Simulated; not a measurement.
**AlPt₃: what symmetry allows forces and stress to be**

```xyz
4
Lattice="3.8899 0.0000 0.0000 0.0000 3.8899 0.0000 0.0000 0.0000 3.8899" Properties=species:S:1:pos:R:3 pbc="T T T"
Al    0.0000    0.0000    0.0000
Pt    0.1500    1.9450    1.9450
Pt    1.9450    1.9450    0.0000
Pt    1.9450    0.0000    1.9450
```

Computed with DFT PBE, scalar-relativistic, plane waves, PAW.

Cutoff 420 eV; k points 10×10×10 on the computed 4-atom cell (Γ-centred); Gaussian smearing, width 0.10 eV; no spin polarisation.

This distorted cell has space group P4mm, with 8 operations.

**Question.** Without a calculation: in which directions can each atom feel a force?

**Answer.** A force must be left unchanged by every operation that keeps its atom in place, so it lies in the space that those operations leave fixed. Atoms that the group maps onto each other feel forces of one size.
```
atom site symmetry operations at the site equivalent to atom allowed force (Cartesian)
 Al1            4mm                       8                   1   along (1.00, 0.00, 0.00)
 Pt2            4mm                       8                   2   along (1.00, 0.00, 0.00)
 Pt3           2mm.                       4                   3   along (1.00, 0.00, 0.00)
 Pt4           2mm.                       4                   3   along (1.00, 0.00, 0.00)
```

That leaves 3 independent force components of 12, tied by 1 condition that the forces sum to zero, so 2 remain. A relaxation in this cell that keeps the symmetry moves the atoms in these directions alone.

**Question.** And the stress tensor?

**Answer.** It must be invariant under the point group, which leaves 2 independent components: yz, xz, xy vanish; yy = zz.

**Question.** Do the computed values obey this?

**Answer.** Yes. Forces (eV/Å):
```
Al1 -0.134  0.000  0.000
Pt2 -2.705  0.000  0.000
Pt3  1.420  0.000  0.000
Pt4  1.420  0.000  0.000
```

Stress (GPa, compression positive, xx yy zz yz xz xy): 7.51 7.50 7.50 0.00 0.00 0.00. The program imposes the same operations on density, forces and stress, so this confirms the analysis and is no independent test of the calculation.

Spin–orbit coupling is left out, which can shift energies with elements as heavy as these.

Time and hardware: the PBE single point behind this (4 atoms in its input) took 11 s on one thread (processor not recorded). Command: `dft run input.yaml --threads 1 --pin off --max-ram 1331MiB --backend cpu --events-out ev --progress --plain --runs-dir out`. The program was a development build.
